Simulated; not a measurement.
**Property card for NiCl$_{2}$**

Method: DFT PBE+D3(BJ), scalar-relativistic, plane waves, PAW.

Settings: cutoff 420 eV, Γ-centred mesh 9×9×9 on the computed 3-atom cell, Gaussian smearing of 0.02 eV; collinear spin from starting moments 1.62 0.23 0.23 μB.

The structure is relaxed at this level of theory with its symmetry kept. Whether it is the stable form of this composition wasn't checked.

The structure is trigonal, space group R-3m (No. 166). Conventional cell: a = 3.453 Å, b = 3.453 Å, c = 17.185 Å, α = 90.00°, β = 90.00°, γ = 120.00°. Around Ni (site symmetry -3m) lie 6 Cl at 2.39 Å. Around Cl (site symmetry 3m) lie 3 Ni at 2.39 Å.

* Volume per atom: 19.72 Å³
* Kohn–Sham band gap: 1.04 eV, indirect from T to (0.260, 0.260, -0.500)
* Löwdin character of the top 1 eV of the valence band: Ni 3d 71 %, Cl 3p 28 %
* Löwdin character of the lowest 1 eV of the conduction band: Ni 3d 70 %, Cl 3p 28 % (semilocal functionals without a Hubbard U place empty 3d levels too low)
* Electron masses at the edge by Cartesian direction of the standard setting (m_e; degenerate bands sorted by energy; no spin-orbit coupling): x: 1.4; y: 0.93; z: 1.7
* Hole masses at the edge by Cartesian direction of the standard setting (m_e; degenerate bands sorted by energy; no spin-orbit coupling): x: 2.4, 0.53; y: 2.4, 0.53; z: 8.0, 8.0
* Electronic dielectric constant xx, yy, zz of the standard setting (independent particles): 6.0, 6.0, 4.8
* Bader charges (e): Ni (1 in the cell) 0.97, Cl (2 in the cell) -0.49
* Total moment: 2.00 μB per cell
* Site moments (μB; atoms counted from 1 over the whole cell): Ni (atom 1) 1.47, Cl (atom 2) 0.21, Cl (atom 3) 0.21

An odd mesh misses points on the zone edge, so a gap read on it can be too wide.

Only this magnetic start was tried.

Cost: 12 runs of about 16 core-minutes in all, on Arm Neoverse V1 (shared hosts).